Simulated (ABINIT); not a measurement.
# TaN in ABINIT: the effect of target pressure

TaN:

```
CELL_PARAMETERS angstrom
0.00000 2.21132 2.21132
2.21132 0.00000 2.21132
2.21132 2.21132 0.00000
ATOMIC_POSITIONS crystal
Ta 0.50000 0.50000 0.50000
N 0.00000 0.00000 0.00000
```

The cell comes from a database or a generator and needn't be the stable form of this composition.

Alike in all runs:

```yaml
Program: ABINIT 10.8.3 (patched build)
Task: relaxation of cell and atoms
Functional: PBEsol
Potentials_or_basis: JTH PAW PBE v2.0
Cutoff: 707 eV
k_mesh: 10 × 10 × 10
Occupations: fermi-dirac, width 0.05 eV
Spin: no spin polarisation
```

Each run relaxes the cell or the atoms first.

```csv
target pressure,relaxed volume (Å³/atom)
0 GPa,10.48
10 GPa,10.21
20 GPa,?
```

What does the run with target pressure 20 GPa give?

Relaxed volume 9.97 Å³/atom.

Caveats: the PAW data sets were made with another functional, which shifts forces and pressure a little.

Runs at the PBE level aren't shown here.

Run times: 3 timed runs behind this (PBEsol cell relaxation; inputs of 2 atoms) needed 68 to 87 s of wall time each, on one thread of Intel Xeon 6975P-C (Granite Rapids). Launch command: `abinit run.abi > log 2>&1`. The hosts were shared with other jobs, which can slow a run.
